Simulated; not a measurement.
# SiO2: properties at the relaxed cell

An exercise on one series of results from a longer session: the logs are not shown, and one member is left open.

Method: DFT PBE, scalar-relativistic, plane waves, PAW.

1 further run of the same task is left out (set aside as unsound or not needed).

## The structure to begin with

It takes space group P3_221 (No. 154, trigonal). Conventional cell: a = 5.018 Å, b = 5.018 Å, c = 5.509 Å, α = 90.00°, β = 90.00°, γ = 120.00°. Si (site symmetry 2) has 4 O at 1.63 Å in its first shell of neighbours. O (site symmetry 1) has 2 Si at 1.63 Å in its first shell of neighbours.

Structure file:

```xyz
9
Lattice="5.0184 0.0000 0.0000 -2.5092 4.3461 0.0000 0.0000 0.0000 5.5095" Properties=species:S:1:pos:R:3 pbc="T T T"
Si   -1.1954    2.0706    1.8365
Si    1.3138    2.2755    0.0000
Si    2.3909    0.0000    3.6730
O    -1.0720    3.2333    2.9695
O     0.8269    3.6578    4.8060
O     0.2451    1.8010    1.1330
O     1.4372    1.1128    4.3765
O     2.7543    2.5450    0.7035
O     3.3362    0.6883    2.5400
```

It goes back to an entry of the Materials Project, which need not be the stable form.

This cell was relaxed beforehand with the same method: volume 13.35 Å³/atom, gap on the mesh 5.68 eV.

Set-up of the first run:

Contents of input.yaml:

```yaml
crystal:
  lattice:
    - [5.0184321823, 0.0, 0.0]
    - [-2.5092160912, 4.3460897571, 0.0]
    - [0.0, 0.0, 5.5094999776]
  atoms:
    - { symbol: Si, position: [0.0, 0.4764209208, 0.3333333333] }
    - { symbol: Si, position: [0.5235790792, 0.5235790792, 0.0] }
    - { symbol: Si, position: [0.4764209208, 0.0, 0.6666666667] }
    - { symbol: O, position: [0.1583702986, 0.7439649938, 0.5389839621] }
    - { symbol: O, position: [0.5855946952, 0.8416297014, 0.8723172954] }
    - { symbol: O, position: [0.2560350062, 0.4144053048, 0.2056506288] }
    - { symbol: O, position: [0.4144053048, 0.2560350062, 0.7943493712] }
    - { symbol: O, position: [0.8416297014, 0.5855946952, 0.1276827046] }
    - { symbol: O, position: [0.7439649938, 0.1583702986, 0.4610160379] }
basis:
  ecutwfc: 420
kpoints:
  mp_grid: { grid: [6, 6, 4] }
  band_path:
    path:
      - [[0.0, 0.0, 0.0], [0.5, 0.0, 0.0], [0.33333333, 0.33333333, 0.0], [0.0, 0.0, 0.0], [0.0, 0.0, 0.5], [0.5, 0.0, 0.5], [0.33333333, 0.33333333, 0.5], [0.0, 0.0, 0.5]]
      - [[0.5, 0.0, 0.5], [0.5, 0.0, 0.0]]
      - [[0.33333333, 0.33333333, 0.5], [0.33333333, 0.33333333, 0.0]]
    npoints: 14
hamiltonian:
  xc: pbe
scf:
  occupations: { method: gaussian, width: 0.02 }
  n_extra_bands: 22
output:
  forces: true
  stress: true
  eigenvalues: true
  populations: true
  dos: { projected: true, de: 0.02, nscf_kmesh: { grid: [9, 9, 6] } }
  bader: true
```

Command:

```
dft run input.yaml --threads 2 --pin off --max-ram 5120MiB --backend cpu --events-out ev --progress --plain --runs-dir out
```

Among the steps run: Static run: bands, density of states and charges; Seeking the band edges over the whole zone; Eigenvalues a small step from each edge; The cell scaled to 0.97 of its volume; Volume × 1.03; Point at V/V0 = 0.94; Point at V/V0 = 1.06.

One table of the session follows, with a row left open; its other results are not shown here.

It belongs to the step «Fit of the equation of state». 

```
volume (Å³/atom)  energy above the lowest point (meV/atom)  pressure (GPa)  gap on the mesh (eV)
          12.551                                       5.8            2.39                  5.85
          12.951                                         ?               ?                     ?
          13.352                                       0.0            0.03                  5.68
          13.752                                       1.0           -0.83                  5.60
          14.153                                       3.9           -1.61                  5.49
```

**Question.** Estimate the row for volume (Å³/atom) = 12.951.

Worked estimate for «energy above the lowest point (meV/atom)». A straight line through the neighbours (12.551, 5.8) and (13.352, 0.0) gives 5.8 + (0.0 − 5.8) × (12.951 − 12.551) / (13.352 − 12.551) = 2.9; a parabola fitted to 3 rows on both sides gives 1.6.

**Answer.** energy above the lowest point (meV/atom): 1.4; pressure (GPa): 1.11; gap on the mesh (eV): 5.76. In «energy above the lowest point (meV/atom)» the line misses by +1.5 and the parabola by +0.2.

Run times: 8 of the runs behind this (inputs of 9 atoms) took 11 to 94 s of wall time each (median 36 s), on 2 threads of various Arm Neoverse and Intel Xeon processors. Of these: PBE cell relaxation, 23 s; PBE fixed-volume relaxation (4 runs), 35 to 50 s each; PBE single point, 94 s. Each time covers all that its run computed. The hosts were shared, so the times are rough. The program was a development build.
